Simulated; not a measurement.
# CaMg$_{2}$N$_{2}$ (P-3m1) under several functionals

Plane-wave DFT with scalar-relativistic PAW potentials. The same structure was relaxed (cell and atoms, symmetry kept) in separate runs at each level. Whether it is the stable form of this composition wasn't checked. No spin polarisation.

| level | cutoff (eV) | k mesh | V (Å³/atom) | a (Å) | c (Å) | gap (eV) | B0 (GPa) |
| --- | --- | --- | --- | --- | --- | --- | --- |
| PBE+D3(BJ) | 420 | 9×9×6 | 12.890 | 3.516 | 6.018 | 2.25 | – |
| PBEsol | 420 | 9×9×6 | 13.003 | 3.526 | 6.039 | 2.13 | – |
| r2SCAN | 500 | 9×9×4 | 13.069 | 3.530 | 6.055 | 2.77 | 110 |

Where does PBE (420 eV, k mesh 9×9×6) fall?

V (Å³/atom) 13.390, a (Å) 3.555, c (Å) 6.117, gap (eV) 2.02. Its volume is the largest of the set. The usual order of volumes, PBEsol < PBE, holds here (13.003, 13.390 Å³/atom). As a rule PBEsol, built on the gradient expansion of slowly varying densities, lies between LDA and PBE; PBE's stronger gradient term for exchange weakens bonds. Adding D3 to PBE changes the volume by -3.7 %; the term is attractive, so it pulls cells in. In ionic crystals its C6 for cations, set by coordination number and not by charge, is often too large, so it can pull in too far. r2SCAN lies 2.4 % under PBE in volume. Each gap belongs to its own cell, so it mixes the functional's effect with that of the volume; gaps are the least found on the k mesh or on a band path.

An odd mesh misses points on the zone edge, so a gap read on it can be too wide.

Wall times with 5 atoms in the input, where recorded: PBE cell relaxation, 24 s; PBEsol cell relaxation, 46 s; PBE+D3(BJ) cell relaxation, 51 s; r2SCAN fixed-volume relaxation (4 runs), 58 to 61 s each; r2SCAN cell relaxation, 80 s. They ran on one thread of Arm Neoverse N1 or Intel Xeon 6975P-C (Granite Rapids), where recorded. The times give a sense of scale, and aren't a controlled comparison. Some hosts were shared, and the program was a development build.
